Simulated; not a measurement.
**BI₃: input, output and frames of a trajectory**

These are results of an electronic-structure code, DFT PBEsol, scalar-relativistic, plane waves, PAW, not measurements. The runs took a 420 eV cutoff, a shifted (0.5, 0.5, 0.0 steps) 2×2×1 mesh and Fermi–Dirac smearing (0.039 eV). The mesh is coarse. No spin polarisation.

16 atoms, starting at 1.01 times the perfect crystal's volume (space group P6_3/m, the cell as given, not relaxed at this level); Nosé–Hoover thermostat at 450 K, fixed cell; 40 steps of 3 fs. The run is short and not equilibrated. The time step is on the long side.

Self-consistency was reached.

Command:
```bash
dft run input.yaml --threads 4 --pin off --max-ram 5120MiB --backend cpu --events-out ev --progress --plain --runs-dir out
```

Input:
```yaml
crystal:
  lattice:
    - [7.0141270574, 0.0, 0.0]
    - [0.0, 0.0, 7.3886659605]
    - [-1.0e-10, -12.1488244342, 0.0]
  atoms:
    - { symbol: B, position: [0.5, 0.25, 0.1666666667] }
    - { symbol: B, position: [1.0, 0.25, 0.6666666667] }
    - { symbol: B, position: [0.0, 0.75, 0.3333333333] }
    - { symbol: B, position: [0.5, 0.75, 0.8333333333] }
    - { symbol: I, position: [0.3608, 0.25, 0.3215] }
    - { symbol: I, position: [0.8608, 0.25, 0.8215] }
    - { symbol: I, position: [0.16265, 0.75, 0.48035] }
    - { symbol: I, position: [0.66265, 0.75, 0.98035] }
    - { symbol: I, position: [0.80185, 0.25, 0.15885] }
    - { symbol: I, position: [0.30185, 0.25, 0.65885] }
    - { symbol: I, position: [0.1392, 0.75, 0.1785] }
    - { symbol: I, position: [0.6392, 0.75, 0.6785] }
    - { symbol: I, position: [0.33735, 0.25, 0.01965] }
    - { symbol: I, position: [0.83735, 0.25, 0.51965] }
    - { symbol: I, position: [0.69815, 0.75, 0.34115] }
    - { symbol: I, position: [0.19815, 0.75, 0.84115] }
basis:
  ecutwfc: 420
kpoints:
  mp_grid: { grid: [2, 2, 1], shift: [0.5, 0.5, 0.0] }
hamiltonian:
  xc: pbesol
scf:
  occupations: { method: fermi_dirac, width: 0.0388 }
  lower_state_search: "off"
  convergence: { dr2_threshold: 1.0e-07 }
output:
  forces: true
  stress: true
md:
  timestep: 3.0
  n_steps: 40
  ensemble: nvt_nose_hoover
  temperature: 450.0
  initial_velocities: maxwell_boltzmann
  seed: 77840
```

Output (its end):
```
...
SCF converged after 7 iterations
Free energy (F): -89797.538965 eV
Harris-Foulkes:  -89797.538965 eV  (|F-HF|=1.66e-9)
Internal energy: -89797.538965 eV  (E = F + TS)
E sigma→0 (E₀):  -89797.538965 eV
Fermi energy:    4.487049 eV
--- Per-component energies (eV) ---
  E_band       = -5036.464584
  E_kinetic    = 2443.149431
  E_local      = -26818.650208  (includes V_loc(G=0)·N_el)
  E_nonlocal   = -1015.892888
  E_hartree    = 13521.963813
  E_xc         = -1639.561902
  E_vxc        = -1674.257659  (∫ρ·V_xc dr)
  E_paw        = -57140.657396  (= ΣΔE_a)
  E_vpaw       = -5014.742070  (= ΣTr[D̂ρ^β])
  E_aug_tail   = 0.000221  (compensation charges beyond the density's cutoff)
  E_ewald      = -19152.894584
  E_core_change = 5.004549  (= ΣΔE_core)
  E_smearing   = -0.000000  (= −TS)
  E_closure    = 0.000000  (closes the sum)
  Σ components = -89797.538965   (vs F -89797.538965, Δ=0.00e0)
--- Forces (eV/Å), atoms counted from 1 ---
  atom   1  B     -0.34607017     0.54487523    -0.01976782
  atom   2  B     -1.26817843     1.45891711    -0.17771808
  atom   3  B     -0.00728729     0.06984577    -0.45570916
  atom   4  B     -0.00993001    -0.05604678     0.09061589
  atom   5  I     -0.08119144    -0.46583533     0.04628693
  atom   6  I     -0.29565426    -0.93470773    -0.03738952
  atom   7  I     -0.12711677     0.27657829     0.12809367
  atom   8  I      0.00992735     0.12093781     0.10416848
  atom   9  I      0.39358569     0.08180049    -0.06652305
  atom  10  I      1.15216790     0.18147282    -0.00761896
  atom  11  I      0.05342034    -0.04438681     0.05922106
  atom  12  I     -0.16242447    -0.13928912    -0.16012912
  atom  13  I      0.05060748    -0.09911999    -0.11084380
  atom  14  I      0.47187163    -0.68638467     0.15741696
  atom  15  I      0.00414206    -0.27120272     0.25179674
  atom  16  I      0.16211346    -0.03745126     0.19809594
  max |Σ_I F_I| component: 1.69e-5 eV/Å
--- Stress (GPa, compression-positive) ---
        0.482532       0.673438       0.088139
        0.673438       0.630484      -0.060208
        0.088139      -0.060208       0.306034
  P = ⅓ Tr σ = 0.4730 GPa (4.730 kbar)
--- MD trajectory: 40 steps, t = 0.0 → 120.0 fs ---
  final state: T = 387.0 K   F+E_penalty+E_count = -89797.53896486 eV   E_kin = 0.750402 eV
  conserved energy: peak-to-peak 9.021e-3 eV (5.638e-4 eV/atom) over 120.0 fs
```

Frames along the run (Å, eV/Å; dE is the potential energy from the first frame):

```xyz
16
Lattice="7.014 0.000 0.000 0.000 0.000 7.389 0.000 -12.149 0.000" Properties=species:S:1:pos:R:3:forces:R:3 pbc="T T T" time_fs=0.00 dE_eV=0.0000 T_K=450
B     3.507   -2.025    1.847   -0.016   -0.014    0.000
B     7.014   -8.099    1.847   -0.016   -0.014    0.000
B     0.000   -4.050    5.541    0.016    0.014    0.000
B     3.507  -10.124    5.541    0.016    0.014    0.000
I     2.531   -3.906    1.847    0.091    0.094    0.000
I     6.038   -9.980    1.847    0.091    0.094    0.000
I     1.141   -5.836    5.541   -0.011    0.111    0.000
I     4.648  -11.910    5.541   -0.011    0.111    0.000
I     5.624   -1.930    1.847   -0.087    0.031    0.000
I     2.117   -8.004    1.847   -0.087    0.031    0.000
I     0.976   -2.169    5.541   -0.091   -0.094    0.000
I     4.483   -8.243    5.541   -0.091   -0.094    0.000
I     2.366   -0.239    1.847    0.011   -0.111    0.000
I     5.873   -6.313    1.847    0.011   -0.111    0.000
I     4.897   -4.145    5.541    0.087   -0.031    0.000
I     1.390  -10.219    5.541    0.087   -0.031    0.000
16
Lattice="7.014 0.000 0.000 0.000 0.000 7.389 0.000 -12.149 0.000" Properties=species:S:1:pos:R:3:forces:R:3 pbc="T T T" time_fs=9.00 dE_eV=0.1930 T_K=354
B     3.546   -2.079    1.857   -0.659    0.717   -0.001
B     7.089   -8.174    1.839   -1.463    1.095    0.002
B     0.004   -4.024    5.655    0.089   -0.626   -0.383
B     3.516  -10.095    5.504   -0.168   -0.447    0.072
I     2.518   -3.909    1.860    0.040   -0.105    0.007
I     6.036   -9.983    1.827    0.037   -0.171   -0.002
I     1.145   -5.848    5.548   -0.193    0.429    0.133
I     4.652  -11.900    5.508   -0.062    0.213   -0.017
I     5.628   -1.945    1.857    0.267    0.020    0.002
I     2.113   -7.998    1.876    0.843    0.043   -0.005
I     0.977   -2.178    5.567    0.114    0.254    0.103
I     4.479   -8.242    5.558    0.075    0.237   -0.025
I     2.366   -0.239    1.856    0.350   -0.624   -0.005
I     5.856   -6.296    1.830    0.584   -0.977    0.009
I     4.911   -4.127    5.530   -0.017   -0.052    0.126
I     1.391  -10.223    5.509    0.162   -0.006   -0.015
16
Lattice="7.014 0.000 0.000 0.000 0.000 7.389 0.000 -12.149 0.000" Properties=species:S:1:pos:R:3:forces:R:3 pbc="T T T" time_fs=18.00 dE_eV=0.2276 T_K=337
B     3.542   -2.085    1.866   -0.556    0.702   -0.001
B     7.070   -8.175    1.830   -1.092    1.227    0.014
B     0.013   -4.039    5.740    0.080   -0.519   -0.668
B     3.514  -10.095    5.472   -0.136   -0.346    0.126
I     2.506   -3.913    1.872    0.071   -0.076    0.013
I     6.034   -9.987    1.807    0.000   -0.198   -0.004
I     1.149   -5.858    5.554   -0.190    0.414    0.228
I     4.656  -11.888    5.474   -0.019    0.125   -0.028
I     5.634   -1.959    1.867    0.126    0.018    0.002
I     2.114   -7.991    1.904    0.477    0.022   -0.022
I     0.979   -2.186    5.594    0.135    0.214    0.182
I     4.475   -8.240    5.575    0.059    0.222   -0.046
I     2.367   -0.242    1.865    0.363   -0.627   -0.011
I     5.842   -6.284    1.812    0.617   -1.065    0.019
I     4.925   -4.110    5.519   -0.041   -0.101    0.220
I     1.394  -10.226    5.477    0.105   -0.010   -0.024
16
Lattice="7.014 0.000 0.000 0.000 0.000 7.389 0.000 -12.149 0.000" Properties=species:S:1:pos:R:3:forces:R:3 pbc="T T T" time_fs=27.00 dE_eV=0.1352 T_K=385
B     3.500   -2.044    1.875    0.133   -0.048    0.001
B     6.976   -8.093    1.823    0.281    0.216    0.066
B     0.029   -4.088    5.779   -0.017    0.214   -0.772
B     3.503  -10.118    5.449    0.064    0.181    0.169
I     2.494   -3.917    1.885    0.187    0.181    0.016
I     6.033   -9.991    1.786    0.107    0.228    0.004
I     1.151   -5.866    5.563   -0.004    0.075    0.228
I     4.660  -11.876    5.440    0.099   -0.109   -0.030
I     5.640   -1.974    1.877   -0.382    0.040    0.000
I     2.117   -7.985    1.933   -0.602    0.026   -0.081
I     0.981   -2.192    5.622    0.032   -0.105    0.233
I     4.471   -8.237    5.591   -0.095   -0.054   -0.080
I     2.370   -0.249    1.874    0.072   -0.148   -0.018
I     5.832   -6.278    1.795    0.218   -0.482    0.023
I     4.939   -4.094    5.510   -0.032   -0.176    0.263
I     1.397  -10.230    5.445   -0.061   -0.037   -0.021
16
Lattice="7.014 0.000 0.000 0.000 0.000 7.389 0.000 -12.149 0.000" Properties=species:S:1:pos:R:3:forces:R:3 pbc="T T T" time_fs=36.00 dE_eV=0.3072 T_K=303
B     3.468   -2.008    1.885    0.724   -0.898    0.005
B     6.902   -8.001    1.820    1.415   -1.591    0.106
B     0.042   -4.123    5.763   -0.141    0.751   -0.654
B     3.496  -10.129    5.437    0.171    0.459    0.170
I     2.483   -3.920    1.897    0.280    0.399    0.014
I     6.032   -9.995    1.766    0.248    0.782    0.029
I     1.154   -5.873    5.572    0.185   -0.253    0.165
I     4.665  -11.864    5.406    0.180   -0.257   -0.022
I     5.643   -1.988    1.887   -0.703    0.079   -0.005
I     2.117   -7.978    1.961   -1.146    0.110   -0.129
I     0.984   -2.200    5.651    0.014   -0.251    0.205
I     4.467   -8.234    5.607   -0.170   -0.179   -0.096
I     2.374   -0.257    1.883   -0.290    0.452   -0.026
I     5.823   -6.275    1.777   -0.513    0.688    0.008
I     4.953   -4.078    5.502   -0.081   -0.240    0.236
I     1.399  -10.234    5.412   -0.175   -0.051   -0.006
16
Lattice="7.014 0.000 0.000 0.000 0.000 7.389 0.000 -12.149 0.000" Properties=species:S:1:pos:R:3:forces:R:3 pbc="T T T" time_fs=45.00 dE_eV=0.1948 T_K=364
B     3.483   -2.029    1.895    0.458   -0.583    0.004
B     6.920   -8.009    1.825    1.015   -1.179    0.068
B     0.047   -4.109    5.701   -0.010    0.378   -0.385
B     3.500  -10.111    5.438    0.087    0.187    0.098
I     2.474   -3.921    1.910    0.275    0.319    0.010
I     6.033   -9.994    1.745    0.269    0.768    0.052
I     1.157   -5.882    5.583    0.092   -0.094    0.102
I     4.671  -11.853    5.371    0.137   -0.176    0.004
I     5.643   -2.002    1.897   -0.579    0.074   -0.011
I     2.110   -7.970    1.988   -1.017    0.102   -0.143
I     0.987   -2.208    5.682    0.155   -0.014    0.107
I     4.461   -8.232    5.622   -0.091   -0.008   -0.068
I     2.376   -0.263    1.892   -0.141    0.230   -0.034
I     5.811   -6.268    1.760   -0.255    0.293    0.026
I     4.967   -4.064    5.496   -0.266   -0.260    0.143
I     1.401  -10.239    5.379   -0.129   -0.038    0.027
16
Lattice="7.014 0.000 0.000 0.000 0.000 7.389 0.000 -12.149 0.000" Properties=species:S:1:pos:R:3:forces:R:3 pbc="T T T" time_fs=54.00 dE_eV=0.1351 T_K=402
B     3.528   -2.090    1.905   -0.333    0.364   -0.002
B     7.007   -8.097    1.834   -0.477    0.484   -0.062
B     0.052   -4.070    5.610    0.133   -0.465   -0.044
B     3.511  -10.080    5.445   -0.119   -0.347   -0.031
I     2.466   -3.920    1.923    0.183    0.033    0.005
I     6.035   -9.988    1.725    0.189    0.313    0.058
I     1.161   -5.891    5.595   -0.119    0.294   -0.004
I     4.677  -11.844    5.336    0.048   -0.005    0.046
I     5.639   -2.016    1.907   -0.099    0.047   -0.020
I     2.098   -7.962    2.015   -0.208    0.047   -0.099
I     0.991   -2.217    5.713    0.397    0.443    0.012
I     4.456   -8.229    5.637    0.075    0.325   -0.007
I     2.378   -0.267    1.900    0.258   -0.397   -0.046
I     5.798   -6.260    1.742    0.515   -0.870    0.092
I     4.978   -4.052    5.490   -0.448   -0.257    0.026
I     1.402  -10.243    5.346    0.004   -0.010    0.076
16
Lattice="7.014 0.000 0.000 0.000 0.000 7.389 0.000 -12.149 0.000" Properties=species:S:1:pos:R:3:forces:R:3 pbc="T T T" time_fs=66.00 dE_eV=0.3365 T_K=311
B     3.549   -2.129    1.919   -0.681    0.789   -0.007
B     7.060   -8.159    1.839   -1.406    1.267   -0.170
B     0.071   -4.068    5.487    0.067   -0.502    0.423
B     3.511  -10.076    5.450   -0.126   -0.345   -0.139
I     2.457   -3.919    1.941    0.081   -0.195   -0.001
I     6.040   -9.977    1.698    0.040   -0.138    0.049
I     1.165   -5.901    5.610   -0.139    0.362   -0.178
I     4.687  -11.831    5.290    0.047   -0.002    0.089
I     5.633   -2.033    1.920    0.224    0.047   -0.035
I     2.079   -7.950    2.050    0.621    0.073   -0.038
I     1.000   -2.225    5.756    0.427    0.436   -0.113
I     4.448   -8.223    5.658    0.062    0.315    0.024
I     2.383   -0.277    1.911    0.379   -0.587   -0.062
I     5.785   -6.257    1.719    0.775   -1.230    0.132
I     4.990   -4.037    5.483   -0.400   -0.280   -0.109
I     1.403  -10.250    5.302    0.028   -0.010    0.135
16
Lattice="7.014 0.000 0.000 0.000 0.000 7.389 0.000 -12.149 0.000" Properties=species:S:1:pos:R:3:forces:R:3 pbc="T T T" time_fs=75.00 dE_eV=0.2324 T_K=373
B     3.512   -2.097    1.929   -0.065    0.203   -0.003
B     6.994   -8.106    1.829   -0.430    0.863   -0.072
B     0.092   -4.108    5.426   -0.110    0.289    0.716
B     3.501  -10.101    5.444    0.076    0.202   -0.115
I     2.451   -3.919    1.954    0.115   -0.091   -0.003
I     6.044   -9.970    1.678    0.018   -0.067    0.053
I     1.167   -5.906    5.620    0.037    0.054   -0.236
I     4.694  -11.822    5.255    0.135   -0.167    0.092
I     5.630   -2.047    1.930   -0.136    0.068   -0.045
I     2.069   -7.941    2.077   -0.078    0.056   -0.133
I     1.010   -2.227    5.788    0.237   -0.009   -0.260
I     4.443   -8.217    5.674   -0.126   -0.047   -0.016
I     2.389   -0.289    1.919    0.092   -0.125   -0.070
I     5.780   -6.264    1.703    0.527   -0.870    0.118
I     4.996   -4.028    5.477   -0.212   -0.321   -0.180
I     1.405  -10.255    5.270   -0.078   -0.040    0.154
16
Lattice="7.014 0.000 0.000 0.000 0.000 7.389 0.000 -12.149 0.000" Properties=species:S:1:pos:R:3:forces:R:3 pbc="T T T" time_fs=84.00 dE_eV=0.3314 T_K=336
B     3.471   -2.052    1.939    0.689   -0.828    0.003
B     6.897   -7.998    1.814    1.074   -1.030    0.104
B     0.105   -4.130    5.415   -0.223    0.712    0.815
B     3.495  -10.114    5.429    0.166    0.476   -0.077
I     2.446   -3.919    1.968    0.184    0.090   -0.002
I     6.048   -9.963    1.658    0.128    0.425    0.085
I     1.170   -5.910    5.630    0.140   -0.131   -0.237
I     4.703  -11.813    5.220    0.178   -0.236    0.092
I     5.626   -2.060    1.939   -0.468    0.112   -0.053
I     2.057   -7.931    2.103   -0.813    0.126   -0.252
I     1.022   -2.230    5.819    0.137   -0.227   -0.335
I     4.437   -8.210    5.689   -0.230   -0.247   -0.060
I     2.395   -0.301    1.927   -0.398    0.681   -0.077
I     5.779   -6.276    1.687   -0.347    0.475    0.028
I     5.001   -4.021    5.469   -0.104   -0.345   -0.197
I     1.405  -10.260    5.238   -0.113   -0.055    0.164
16
Lattice="7.014 0.000 0.000 0.000 0.000 7.389 0.000 -12.149 0.000" Properties=species:S:1:pos:R:3:forces:R:3 pbc="T T T" time_fs=93.00 dE_eV=0.3790 T_K=325
B     3.474   -2.061    1.949    0.604   -0.782   -0.001
B     6.872   -7.958    1.806    1.612   -1.957    0.185
B     0.104   -4.105    5.461   -0.067    0.231    0.679
B     3.501  -10.096    5.407    0.085    0.211   -0.089
I     2.442   -3.919    1.982    0.163    0.015    0.006
I     6.053   -9.953    1.638    0.144    0.539    0.095
I     1.173   -5.916    5.638   -0.017    0.142   -0.223
I     4.713  -11.805    5.185    0.099   -0.089    0.112
I     5.620   -2.073    1.949   -0.345    0.114   -0.058
I     2.041   -7.920    2.128   -0.859    0.168   -0.292
I     1.034   -2.234    5.848    0.194   -0.040   -0.264
I     4.430   -8.204    5.705   -0.186   -0.154   -0.071
I     2.400   -0.310    1.935   -0.413    0.710   -0.086
I     5.775   -6.285    1.671   -0.847    1.254   -0.031
I     5.005   -4.016    5.460   -0.165   -0.322   -0.146
I     1.405  -10.266    5.206   -0.003   -0.041    0.184
16
Lattice="7.014 0.000 0.000 0.000 0.000 7.389 0.000 -12.149 0.000" Properties=species:S:1:pos:R:3:forces:R:3 pbc="T T T" time_fs=102.00 dE_eV=0.1909 T_K=437
B     3.516   -2.121    1.959   -0.277    0.292   -0.018
B     6.952   -8.042    1.810    0.016    0.089   -0.008
B     0.097   -4.064    5.558    0.023   -0.577    0.318
B     3.513  -10.063    5.379   -0.080   -0.285   -0.124
I     2.438   -3.919    1.996    0.031   -0.303    0.019
I     6.059   -9.939    1.618   -0.008   -0.092    0.054
I     1.176   -5.920    5.644   -0.215    0.508   -0.142
I     4.723  -11.798    5.149   -0.014    0.127    0.135
I     5.611   -2.085    1.958    0.232    0.082   -0.060
I     2.020   -7.908    2.152   -0.019    0.121   -0.191
I     1.049   -2.238    5.877    0.354    0.372   -0.100
I     4.421   -8.200    5.721   -0.063    0.086   -0.047
I     2.402   -0.315    1.942    0.023   -0.012   -0.095
I     5.767   -6.287    1.655    0.066   -0.115    0.092
I     5.009   -4.013    5.450   -0.223   -0.279   -0.042
I     1.406  -10.272    5.175    0.154   -0.014    0.209
16
Lattice="7.014 0.000 0.000 0.000 0.000 7.389 0.000 -12.149 0.000" Properties=species:S:1:pos:R:3:forces:R:3 pbc="T T T" time_fs=111.00 dE_eV=0.3902 T_K=358
B     3.542   -2.164    1.968   -0.799    0.878   -0.029
B     7.035   -8.127    1.813   -1.553    1.412   -0.240
B     0.091   -4.061    5.679   -0.004   -0.691   -0.099
B     3.519  -10.048    5.341   -0.128   -0.432   -0.078
I     2.435   -3.921    2.011   -0.095   -0.533    0.035
I     6.065   -9.927    1.598   -0.233   -0.774   -0.011
I     1.178   -5.921    5.650   -0.252    0.557    0.003
I     4.734  -11.790    5.114   -0.050    0.213    0.133
I     5.603   -2.097    1.968    0.679    0.075   -0.062
I     1.998   -7.895    2.175    1.280    0.185    0.022
I     1.066   -2.240    5.905    0.340    0.422    0.010
I     4.412   -8.194    5.737   -0.035    0.132   -0.058
I     2.405   -0.319    1.948    0.224   -0.358   -0.104
I     5.759   -6.290    1.638    0.562   -0.818    0.165
I     5.011   -4.011    5.440   -0.152   -0.259    0.097
I     1.407  -10.278    5.145    0.217   -0.008    0.215
16
Lattice="7.014 0.000 0.000 0.000 0.000 7.389 0.000 -12.149 0.000" Properties=species:S:1:pos:R:3:forces:R:3 pbc="T T T" time_fs=120.00 dE_eV=0.3671 T_K=387
B     3.516   -2.150    1.976   -0.346    0.545   -0.020
B     7.017   -8.118    1.800   -1.268    1.459   -0.178
B     0.085   -4.103    5.797   -0.007    0.070   -0.456
B     3.517  -10.061    5.297   -0.010   -0.056    0.091
I     2.431   -3.927    2.026   -0.081   -0.466    0.046
I     6.070   -9.918    1.578   -0.296   -0.935   -0.037
I     1.179   -5.920    5.657   -0.127    0.277    0.128
I     4.744  -11.780    5.079    0.010    0.121    0.104
I     5.599   -2.109    1.977    0.394    0.082   -0.067
I     1.983   -7.880    2.199    1.152    0.181   -0.008
I     1.085   -2.240    5.934    0.053   -0.044    0.059
I     4.402   -8.188    5.752   -0.162   -0.139   -0.160
I     2.408   -0.326    1.954    0.051   -0.099   -0.111
I     5.753   -6.298    1.622    0.472   -0.686    0.157
I     5.012   -4.011    5.430    0.004   -0.271    0.252
I     1.409  -10.285    5.114    0.162   -0.037    0.198
```

Wall-clock times with 16 atoms in the input: PBEsol single point, 2.6 s; PBEsol dynamics run, 74 s. They ran on 4 threads (processor not recorded). The times give a sense of scale, and aren't a controlled comparison. The program was a development build.
